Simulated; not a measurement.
# WN: an axial (c/a) deformation path

The task here is to estimate one member of a computed series from the others.

Program: an electronic-structure code. Level of theory: DFT LDA, scalar-relativistic, plane waves, PAW. These are calculated values, not measurements.

1 further run of the same task is left out (set aside as unsound or not needed).

### Starting point

The structure is hexagonal, space group P-6m2 (No. 187). Conventional cell: a = 2.890 Å, b = 2.890 Å, c = 2.830 Å, α = 90.00°, β = 90.00°, γ = 120.00°. W (site symmetry -6m2) has 6 N at 2.19 Å as nearest neighbours. N (site symmetry -6m2) has 6 W at 2.19 Å as nearest neighbours.

As a file:

```
W N
1.0
     2.89000    0.00000    0.00000
    -1.44500    2.50281    0.00000
     0.00000    0.00000    2.83000
W N
1 1
Direct
  0.33333 0.66667 0.50000
  0.00000 0.00000 0.00000
```

The structure comes from the Crystallography Open Database.

Set-up of the first run:

The input, input.yaml:

```yaml
crystal:
  lattice:
    - [2.8899985204, 0.0, 0.0]
    - [-1.4449992602, 2.5028121356, 0.0]
    - [0.0, 0.0, 2.83]
  atoms:
    - { symbol: W, position: [0.3333333333, 0.6666666667, 0.5] }
    - { symbol: "N", position: [0.0, 0.0, 0.0] }
basis:
  ecutwfc: 420
kpoints:
  mp_grid: { grid: [9, 9, 6] }
hamiltonian:
  xc: lda
scf:
  occupations: { method: gaussian, width: 0.1 }
output:
  forces: true
  stress: true
  eigenvalues: true
```

Among the steps run: Quick check of gap, pressure and forces; Zero of the scan; ρ = 0.850; ρ = 1.200; At ρ = 0.920; At ρ = 1.100; Point ρ = 0.960; Point ρ = 1.050; Point ρ = 0.800.

One of the session's tables, all rows but one given; the rest of the session is left out.

It belongs to the step «The scan collected». The scan, with free energies counted from the undisturbed cell:

| ρ | ΔE (meV/atom) | pressure (GPa) |
| --- | --- | --- |
| 0.800 | 603.8 | 8.9 |
| 0.850 | 320.2 | 0.5 |
| 0.920 | 100.9 | -7.4 |
| 0.960 | 33.6 | -10.4 |
| 1.000 | 0.0 | -12.4 |
| 1.050 | -2.4 | -13.9 |
| 1.100 | ? | ? |
| 1.200 | 212.1 | -13.2 |

Q: Estimate the row for ρ = 1.100 from the others.

Worked estimate for «ΔE (meV/atom)». A straight line through the neighbours (1.050, -2.4) and (1.200, 212.1) gives -2.4 + (212.1 + 2.4) × (1.100 − 1.050) / (1.200 − 1.050) = 69.1; a parabola fitted to 3 rows on both sides gives 32.2.

**Answer.** ΔE (meV/atom): 33.8; pressure (GPa): -14.5. In «ΔE (meV/atom)» the line misses by +35.3 and the parabola by -1.6.

Limits of these values: Spin polarisation is off in the runs that give these values; a magnetic solution could lie lower.

Time and hardware: 9 of the runs behind this (LDA single point; inputs of 2 atoms) needed 2.1 to 15 s of wall time each (median 14 s), on one thread (processor not recorded). The program was a development build.
